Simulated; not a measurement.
**NbP₂: one atom moved along a line**

Method: DFT PBE, scalar-relativistic, plane waves, PAW. The runs took a 420 eV cutoff, a Γ-centred 16×16×8 mesh and Gaussian smearing (0.15 eV). No spin polarisation. Energies are free energies at this smearing, counted from the undisturbed cell; pressure is positive in compression.

Reference structure (relaxed at this level; it needn't be the usual structure):

```xyz
6
Lattice="4.4454 -1.6417 0.0063 4.4454 1.6417 0.0063 -3.6741 0.0000 6.6151" Properties=species:S:1:pos:R:3 pbc="T T T"
Nb    4.5340    0.0000    5.3002
Nb    0.6827    0.0000    1.3274
P     2.0008    0.0000    5.9597
P     3.2159    0.0000    0.6679
P    -0.7419    0.0000    3.4811
P     5.9587    0.0000    3.1466
```

Atom 5 (P) is moved by x along the Cartesian unit vector (0.000, 1.000, 0.000); the cell and all other atoms stay fixed. The cell is metallic on the mesh throughout.

```tsv
x (Å)	ΔE (meV/cell)	force along x on the moved atoms (eV/Å)	pressure (GPa)
-0.2000	114.5	?	?
-0.0667	12.7	0.38	0.0
0.0000	0.0	0.00	0.0
0.1333	50.9	-0.76	0.2
```

Q: Give the withheld values.

A: force along x on the moved atoms (eV/Å) at x (Å) = -0.2000: 1.14; pressure (GPa) at x (Å) = -0.2000: 0.4.

Cost: 4 runs of about 5.8 core-minutes in all, on Intel Xeon 6975P-C (Granite Rapids) (shared hosts).